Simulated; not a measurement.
Crystal: ZnPt.

```
CELL_PARAMETERS angstrom
2.86400 0.00000 0.00000
0.00000 2.86400 0.00000
0.00000 0.00000 3.51000
ATOMIC_POSITIONS crystal
Pt 0.00000 0.00000 0.00000
Zn 0.50000 0.50000 0.50000
```

Base run:

| Property | Result |
| --- | --- |
| Program | unnamed code |
| Functional | BLYP |
| Potentials or basis | built-in PAW |
| Cutoff | 420 eV (not typed: the program's choice for these potentials) |
| k mesh | 9 × 9 × 8 |
| Occupations | fermi-dirac, width 0.05 eV |
| Spin | no spin polarisation |

Its results: band gap on the k mesh none (metal or under the smearing width); pressure 12.8 GPa.

Question: After a change of settings the same cell gave: band gap on the k mesh none (metal or under the smearing width); pressure 5.6 GPa. Which change was it?
A. functional from BLYP to r2SCAN; cutoff from 420 eV (not typed: the program's choice for these potentials) to 500 eV (not typed: the program's choice for these potentials)
B. functional from BLYP to RPBE
C. functional from BLYP to revPBE
D. functional from BLYP to PBEsol

Answer: C.

Caveats: spin-orbit coupling is left out, which moves the levels of the heavy elements; the PAW data sets come from PBE, with cores solved anew for the run's functional, which leaves a small shift of forces and pressure.

Runs at the PBE level aren't shown here.

Time and hardware: 6 timed runs behind this (inputs of 2 atoms) took 1.9 to 6.3 s of wall time each (median 2.2 s), on 2 threads of Arm Neoverse V1 or Arm Neoverse V2. Of these: revPBE band structure, 1.9 s; RPBE band structure, 2 s; PBEsol band structure, 2.4 s; BLYP band structure, 3 s; r2SCAN band structure, 6.3 s. This isn't a like-for-like benchmark. The hosts were shared, so the times are rough. The program was a development build.
